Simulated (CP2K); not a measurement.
**WC in CP2K: convergence with smearing width**

Input of the first run (smearing width 0.5 eV); the others differ in this setting and in those tied to it:

wc_converge.inp

```
&GLOBAL
  PROJECT wc_converge
  RUN_TYPE ENERGY_FORCE
  PRINT_LEVEL LOW
&END GLOBAL
&FORCE_EVAL
  METHOD QS
  STRESS_TENSOR ANALYTICAL
  &DFT
    BASIS_SET_FILE_NAME BASIS_MOLOPT_UZH
    POTENTIAL_FILE_NAME POTENTIAL_UZH
    &MGRID
      CUTOFF 450
      REL_CUTOFF 60
      NGRIDS 4
    &END MGRID
    &QS
      METHOD GPW
      EPS_DEFAULT 1.0E-10
    &END QS
    &KPOINTS
      SCHEME MONKHORST-PACK 8 8 8
      GAMMA_CENTERED T
      SYMMETRY T
      SYMMETRY_BACKEND SPGLIB
    &END KPOINTS
    &SCF
      SCF_GUESS ATOMIC
      EPS_SCF 1.0E-6
      MAX_SCF 100
      ADDED_MOS 13
      CHOLESKY OFF
      EPS_EIGVAL 1.0E-7
      &DIAGONALIZATION ON
        ALGORITHM STANDARD
      &END DIAGONALIZATION
      &MIXING ON
        METHOD BROYDEN_MIXING
        ALPHA 0.4
        BETA 1.5
        NBUFFER 8
      &END MIXING
      &SMEAR ON
        METHOD FERMI_DIRAC
        ELECTRONIC_TEMPERATURE [K] 5802.259
      &END SMEAR
    &END SCF
    &XC
      &XC_FUNCTIONAL
        &GGA_X_PBE_SOL
        &END GGA_X_PBE_SOL
        &GGA_C_PBE_SOL
        &END GGA_C_PBE_SOL
      &END XC_FUNCTIONAL
    &END XC
    &PRINT
      &KPOINTS ON
      &END KPOINTS
      &MULLIKEN ON
      &END MULLIKEN
      &MO ON
        ENERGIES T
        OCCUPATION_NUMBERS T
        &EACH
          QS_SCF 0
        &END EACH
        ADD_LAST NUMERIC
      &END MO
    &END PRINT
  &END DFT
  &SUBSYS
    &CELL
      A 3.1009234508 0.0000000000 0.0000000000
      B 1.5504617254 2.6854784836 0.0000000000
      C 1.5504617254 0.8951594945 2.5318933953
      PERIODIC XYZ
    &END CELL
    &COORD
      W   0.1077338330 0.1326384678 -0.0632796116
      C   3.1719702584 1.8005264928 1.3538439088
    &END COORD
    &KIND W
      BASIS_SET TZVP-MOLOPT-PBE-GTH-q14
      POTENTIAL GTH-PBE-q14
    &END KIND
    &KIND C
      BASIS_SET TZVP-MOLOPT-PBE-GTH-q4
      POTENTIAL GTH-PBE-q4
    &END KIND
    &PRINT
      &ATOMIC_COORDINATES ON
      &END ATOMIC_COORDINATES
      &CELL ON
      &END CELL
    &END PRINT
  &END SUBSYS
  &PRINT
    &FORCES ON
    &END FORCES
    &STRESS_TENSOR ON
    &END STRESS_TENSOR
  &END PRINT
&END FORCE_EVAL
```

Potentials or basis: POTENTIAL_UZH W GTH-PBE-q14, C GTH-PBE-q4; TZVP-MOLOPT-PBE-GTH basis.

Run with:

```console
$ OMP_NUM_THREADS=1 cp2k.psmp -i wc_converge.inp -o wc_converge.out
```

The cell isn't the ideal one: atoms moved at random, drawn with an rms of 0.15 Å.

The cell comes from a database or a generator and needn't be the stable form of this composition.

Hardware: 1 thread of Intel(R) Xeon(R) Platinum 8375C CPU @ 2.90GHz (Ice Lake), with other jobs on the host.

Question: The values tried are 0.5 eV, 0.3 eV, 0.2 eV, 0.1 eV, 0.05 eV, 0.025 eV, 0.01 eV, loosest first. From which on does the pressure stay within 0.1 GPa of the tightest run that finished?

Answer: From 0.05 eV on.

```tsv
smearing width	energy less the tightest run, at zero smearing (meV/atom)	pressure (GPa)	largest force (eV/Å)	SCF cycles	CPU time (s)	peak memory (GiB)
0.5 eV	-2.66	-0.61	1.624	11	150	0.43
0.3 eV	-3.32	-3.52	1.584	11	180	0.43
0.2 eV	-3.29	-4.42	1.562	11	180	0.43
0.1 eV	-1.35	-4.90	1.522	11	180	0.43
0.05 eV	-0.38	-5.02	1.496	11	150	0.43
0.025 eV	-0.10	-5.05	1.488	11	190	0.43
0.01 eV	0.00	-5.06	1.485	11	180	0.43
```

Against the tightest run, the energy stays within 1 meV/atom from 0.05 eV on; the largest force stays within 0.005 eV/Å from 0.025 eV on. Narrower smearing needs a denser k mesh, so at a fixed mesh the narrowest width isn't the most accurate. The tightest run that finished is the yardstick and may itself not be fully converged.

Caveat, for the tightest run too: the potentials were made for another functional, which shifts forces and pressure; the basis of atomic orbitals isn't converged, which shifts pressures, moduli and gaps. The run has no spin-orbit coupling, so splittings on W are missing.
